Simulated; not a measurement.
SrFe2As2: the effect of functional

SrFe2As2:

```xyz
5
Lattice="0.0000 2.7891 6.1482 2.7588 0.0000 6.1482 2.7588 2.7891 0.0000" Properties=species:S:1:pos:R:3 pbc="T T T"
Sr    0.0000    0.0000    0.0000
As    2.7588    2.7891    7.8550
As    2.7588    2.7891    4.4415
Fe    1.3794    1.3946    3.0741
Fe    4.1381    4.1837    9.2224
```

Alike in all runs:

```yaml
Program: an electronic-structure code
Task: band structure
Potentials_or_basis: all-electron LAPW, scalar-relativistic
Cutoff: 307 eV (chosen from the basis error)
Basis_error_allowed: 0.002 eV/atom
k_mesh: 7 × 7 × 7
Occupations: fermi-dirac, width 0.05 eV
Spin: collinear spin, ferromagnetic start
Starting_moments: "[0.0, 0.0, 0.0, 3.0, 3.0] μB"
```

| functional | pressure (GPa) | moment (μB) | largest force (eV/Å) |
| --- | --- | --- | --- |
| PBEsol | ? | ? | ? |
| LDA | -10.0 | 0.00 | 1.51 |
| r2SCAN | 3.0 | 5.50 | 0.85 |

Task: What does the run with functional PBEsol give?

Result: Pressure -5.6 GPa; moment 0.00 μB; largest force 1.03 eV/Å.

Caveats: forces of over 1 eV/Å show positions far from the minimum, so gaps and moduli don't describe the material at rest (some runs); the starting moments weren't kept (some runs); only a ferromagnetic start was run, and an antiferromagnetic order may lie lower in energy (some runs).

Wall times with 5 atoms in the input: r2SCAN band structure, 4.8 min; LDA band structure, 18 min; PBEsol band structure, 25 min. They ran on 4 threads of Intel Xeon at 2.5 GHz (Skylake/Cascade Lake). This isn't a like-for-like benchmark. The hosts were shared with other jobs. The program was a development build.
